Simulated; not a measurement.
**ZrO2 under changes of volume**

One of the cells (11.730 Å³/atom); the others are scaled copies at fixed shape and fractional positions:

```xyz
12
Lattice="5.1487 0.0000 0.0000 0.0000 5.2023 0.0000 -0.8478 0.0000 5.2552" Properties=species:S:1:pos:R:3 pbc="T T T"
Zr    0.8210    2.3946    3.7259
Zr    3.0560    4.9958    4.1568
Zr    3.4799    2.8077    1.5293
Zr    1.2449    0.2065    1.0983
O    -0.3601    0.8766    4.4474
O     4.2372    3.4777    3.4353
O     4.6611    4.3257    0.8077
O     0.0637    1.7246    1.8199
O     1.4816    3.8710    5.1459
O     2.3954    1.2699    2.7369
O     2.8193    1.3313    0.1093
O     1.9055    3.9324    2.5183
```

- Program: an electronic-structure code
- Functional: LDA
- Potentials or basis: built-in PAW
- Cutoff: 420 eV (not typed: the program's choice for these potentials)
- k mesh: 5 × 5 × 5
- Occupations: fermi-dirac, width 0.05 eV
- Spin: spin-orbit coupling, no magnetisation

| volume (Å³/atom) | energy over the lowest point (meV/atom) | pressure (GPa) | gap on the mesh (eV) | largest force (eV/Å) |
| --- | --- | --- | --- | --- |
| 11.026 | 9.09 | 8.9 | 3.80 | 0.395 |
| 11.261 | ? | ? | ? | ? |
| 11.495 | 0.00 | -2.3 | 3.65 | 0.171 |
| 11.730 | 6.83 | -7.0 | 3.58 | 0.161 |
| 11.965 | 20.24 | -11.3 | 3.51 | 0.230 |
| 12.199 | 39.58 | -15.1 | 3.44 | 0.323 |
| 12.434 | 64.20 | -18.5 | 3.37 | 0.417 |

Problem. What does the run at 11.261 Å³/atom give?

Solution. Energy over the lowest point 0.45 meV/atom; pressure 3.0 GPa; gap on the mesh 3.72 eV; largest force 0.264 eV/Å.

Worked out: A Birch-Murnaghan fit of order 3 (a polynomial in V^(-2/3)) to the other rows has its minimum at 11.39 Å³/atom with B0 = V·E''(V) = 254 GPa and B' = 4.2 at fixed shape and positions, which overstates the stiffness. It gives 0.46 meV/atom at 11.261 Å³/atom, against the run's 0.45, and -dE/dV = 3.0 GPa, against 3.0. A straight line through the other rows of the gap, of slope -3.57 eV per unit of ln V, gives 3.72 eV, against the run's 3.72.

Energies are extrapolated to zero smearing.

Caveats: odd divisions of the mesh miss points on the zone boundary, where band edges often lie, so the gap on the mesh can be too wide; the PAW data sets come from PBE, with cores solved anew for the run's functional, which leaves a small shift of forces and pressure.

A mesh can miss the band edges.

Run times: 7 timed runs behind this (LDA single point with spin-orbit coupling; inputs of 12 atoms) took 77 s to 1.9 min of wall time each (median 81 s), on 2 threads of Intel Xeon Platinum 8259CL (Skylake/Cascade Lake). Launch command: `dft run input.yaml --threads 2 --pin off --max-ram 5120MiB --backend cpu --events-out ev --progress --plain --runs-dir out`. The hosts were shared with other jobs. The program was a development build.
